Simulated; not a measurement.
## One structure, 3 elements: BN, AlN, GaN

Plane-wave DFT with scalar-relativistic PAW potentials, cutoff 420 eV, Γ-centred meshes chosen by cell and gap, Gaussian smearing with energies taken to zero width. Every cell was relaxed (cell and atoms) in a run of its own, within the symmetry of its start. Functional: PBE.

All members share space group P6_3mc and the same sites; only the element on one set of sites changes (B, Al, Ga). Members needn't be the stable form of their composition. Energies over the elements, where given, are against the elements' standard states in the same functional (H₂, N₂, O₂ and halogens uncorrected, Hg as a solid). The first member:

Space group P6_3mc (No. 186). a = 2.555 Å, b = 2.555 Å, c = 4.225 Å, α = 90.00°, β = 90.00°, γ = 120.00°
```csv
atom,site,symmetry,x,y,z
B,2b,3m.,0.6667,0.3333,0.9998
N,2b,3m.,0.6667,0.3333,0.6252
```

| compound | V (Å³/atom) | a (Å) | c (Å) | gap on mesh (eV) | energy over elements (eV/atom) |
| --- | --- | --- | --- | --- | --- |
| BN | 5.97 | 2.555 | 4.225 | 5.23 | -1.157 |
| GaN | 11.76 | 3.218 | 5.243 | 1.71 | -0.443 |

Predict the member with Al.

V (Å³/atom) 10.65, a (Å) 3.130, c (Å) 5.018, gap on mesh (eV) 4.03, energy over elements (eV/atom) -1.368. Interpolating linearly in period between B and Ga would give 8.86 Å³/atom (16.7 % too small) and a gap of 3.47 eV, with -0.800 eV/atom over the elements. Over the whole series the volume grows at each step down the group; the gap narrows; binding against the elements is strongest for Al.

Timing: 7 timed runs behind this took 0.82 to 35 s of wall time each (median 7.4 s), on 1 to 8 threads of various AMD EPYC, Arm Neoverse and Intel Xeon processors (where recorded). Launch command of the longest: `dft run input.yaml --threads 4 --pin off --max-ram 8192MiB --backend cpu --events-out ev --progress --plain --runs-dir out`. Some hosts were shared with other jobs. The program was a development build.
